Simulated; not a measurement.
Metals for narrow interconnects: the product ρλ

Plane-wave DFT, PBEsol, scalar-relativistic PAW potentials, cutoff 420 eV, no spin-orbit coupling; no spin polarisation. Relaxed crystals; Boltzmann transport at 300 K with one relaxation time τ for all states, on bands interpolated from the mesh shown (Fermi–Dirac smearing 0.15 eV in the self-consistent run).

| metal | k mesh | σ/τ xx, yy, zz (10²⁰ Ω⁻¹ m⁻¹ s⁻¹) | N(E_F) (states eV⁻¹ nm⁻³, both spins) |
| --- | --- | --- | --- |
| ZrS (Fm-3m) | 14×14×14 | 16.90, 16.90, 16.90 | 36.7 |
| Ta (Im-3m) | 20×20×20 | 16.82, 16.82, 16.82 | 71.5 |
| NbN (Fm-3m) | 16×16×16 | 20.95, 20.95, 20.95 | 44.4 |
| WC (P-6m2) | 18×18×14 | 2.30, 2.30, 2.14 | 14.6 |
| TiSi (Cmmm) | 10×6×10 | 4.94, 4.85, 8.67 | 40.1 |
| Pt (Fm-3m) | 20×20×20 | 16.11, 16.11, 16.11 | 133.1 |

Q: Get the Fermi velocity and ρλ of each, along its best-conducting axis, without knowing τ.

A: The trace of σ/τ is e²N(E_F)⟨v²⟩, which gives the root mean square velocity. With ρ = 1/((σ/τ)τ) and λ = vτ the time drops out: ρλ = v/(σ/τ).
| metal | v (10⁵ m/s) | ρλ (10⁻¹⁶ Ω m²) |
| --- | --- | --- |
| Pt (Fm-3m) | 4.76 | 3.0 |
| Ta (Im-3m) | 6.64 | 3.9 |
| NbN (Fm-3m) | 9.40 | 4.5 |
| ZrS (Fm-3m) | 9.28 | 5.5 |
| TiSi (Cmmm) | 5.36 | 6.2 |
| WC (P-6m2) | 5.37 | 23.3 |

ρλ measures the inverse of the Fermi surface's area in k space (1/(ρλ) = e²S_F/(12π³ħ) for an isotropic metal), not the velocity: slow d electrons on a large surface can match fast s electrons. Copper's value in the literature is about 6.7×10⁻¹⁶ Ω m².

Q: How much resistivity do surfaces and grain boundaries add in a square wire 10 nm wide, with diffuse surfaces, grains as wide as the wire and a reflection coefficient of 0.3?

A: In the common approximations to Fuchs–Sondheimer and Mayadas–Shatzkes, Δρ = ρλ [3(1 − p)/(4d) + 3R/(2D(1 − R))], with specularity p = 0, R = 0.3, and width d and grain size D both 10 nm, so Δρ = ρλ × 1.39×10⁸ m⁻¹: Pt (Fm-3m) 4.1 μΩ cm, Ta (Im-3m) 5.5 μΩ cm, NbN (Fm-3m) 6.3 μΩ cm, ZrS (Fm-3m) 7.7 μΩ cm, TiSi (Cmmm) 8.6 μΩ cm, WC (P-6m2) 32.5 μΩ cm. The rise is smallest in Pt (Fm-3m). The wire's resistivity is this plus the bulk value, which needs phonon and disorder scattering and wasn't computed, so a small ρλ is needed but not enough: a wire metal must also be stable, stay ordered and resist electromigration and oxidation. One τ for all states gives, as a rule, a lower ρλ than one λ would, by some tens of per cent where velocities vary over the Fermi surface, which flatters d metals against copper, and the values hang on the mesh; the best axis of an anisotropic metal needs oriented grains, and the mean velocity understates λ along it.

Spin-orbit coupling, left out, matters for the members with heavy elements.

Cost: about 32 core-minutes for the runs cited, on AMD EPYC 7R43 (Zen 3), AMD EPYC 9R45 (Zen 5), Intel Xeon 6975P-C (Granite Rapids) and other processors (shared hosts).